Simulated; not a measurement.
**6 guesses for MgSe and where they end**

Method: DFT PBE, scalar-relativistic, plane waves, PAW. All cells share a 420 eV cutoff and Γ-centred k meshes spaced at most about 0.3 Å⁻¹ (2π included). No spin polarisation in the final relaxations.

Each guess was relaxed in cell and atoms at zero pressure, within the symmetry of its start. All energies are static (0 K, no zero-point motion). Coordination counts Se atoms around Mg (those within 1.25 times the shortest such distance or 1.15 times the sum of covalent radii).

| guess | made from | start group | V start (Å³/atom) | end group | V end (Å³/atom) | coordination at the end | gap on mesh (eV) | E over the lowest end (meV/atom) |
| --- | --- | --- | --- | --- | --- | --- | --- | --- |
| 1 | a Materials Project cell | P6_3mc | 26.3 | P6_3mc (wurtzite) | 26.9 | Mg 4 | 2.56 | 0 |
| 2 | random cell | Pmmn | 26.3 | ? | ? | ? | ? | ? |
| 3 | a Materials Project cell | F-43m | 26.2 | F-43m (zinc blende) | 26.9 | Mg 4 | 2.54 | 5 |
| 4 | WC type | P-6m2 | 18.3 | P-6m2 (tungsten carbide) | 21.9 | Mg 6 | 0.46 | 248 |
| 5 | a cell as deposited in COD | Fm-3m | 20.2 | Fm-3m (rock salt) | 20.9 | Mg 6 | 1.77 | 20 |
| 6 | random cell | Cmmm | 24.8 | Cmmm | 93.2 | Mg 2 | 2.22 | 816 |

Guess 2 as it starts:

```yaml
crystal:
  lattice:
    - [3.81099, 0.00000, 0.00000]
    - [0.00000, 4.13498, 0.00000]
    - [0.00000, 0.00000, 6.66685]
  atoms:
    - { symbol: Mg, position: [0.50000, 0.50000, 0.77909] }
    - { symbol: Mg, position: [0.00000, 0.00000, 0.22091] }
    - { symbol: Se, position: [0.00000, 0.50000, 0.30798] }
    - { symbol: Se, position: [0.50000, 0.00000, 0.69202] }
```

Question: Predict the end of this guess and its energy over the lowest end.

Answer: It ends in space group Pmmn (No. 59), with a = 4.457 Å, b = 4.823 Å, c = 4.606 Å, 24.8 Å³/atom and a gap of 1.99 eV; its coordination is Mg 4. It lies 133 meV/atom over the lowest end, above guess 5 and below guess 4. Counting Se atoms around Mg, this end and the lowest (guess 1) both have Mg 4.

```cif
data_structure
_symmetry_space_group_name_H-M 'Pmmn:1'
_symmetry_Int_Tables_number 59
_cell_length_a 4.4567
_cell_length_b 4.8227
_cell_length_c 4.6061
_cell_angle_alpha 90.000
_cell_angle_beta 90.000
_cell_angle_gamma 90.000
_cell_volume 99.00
loop_
_atom_site_label
_atom_site_type_symbol
_atom_site_symmetry_multiplicity
_atom_site_Wyckoff_symbol
_atom_site_fract_x
_atom_site_fract_y
_atom_site_fract_z
_atom_site_occupancy
Mg1 Mg 2 a 0.50000 0.50000 0.96184 1
Se1 Se 2 b 0.00000 0.50000 0.26660 1
```

The zero of energy is the elements' standard structures at the same level; no fitted shifts are applied.

Question: Is the lowest end bound against the elements?

Answer: Yes: its formation energy is −1.261 eV/atom. Whether it is stable depends on the other phases of the system, which aren't compared here.

Weakly bound directions are ill-defined at this level, which has no dispersion term (Pmmn, Cmmm), and this can change margins and order among such cells. Kohn–Sham gaps at this level usually fall short of measured ones. The reference form of Se is held partly by dispersion forces, which this level lacks. With atoms moved at random, F-43m and Fm-3m came back. Other cells relaxed within their symmetry can be saddle points. Some candidate types were left out of the draw beforehand, so a known form may be missing.

Cost: 6 of the runs behind this (PBE cell relaxation; inputs of 2 to 4 atoms) took 3.2 to 39 s of wall time each (median 14 s), on one thread of AMD EPYC 9B14 (Zen 4). Launch command: `dft run input.yaml --threads 1 --pin off --max-ram 2560MiB --backend cpu --events-out ev --progress --plain --runs-dir out`. The hosts were shared, so the times are rough. The program was a development build.
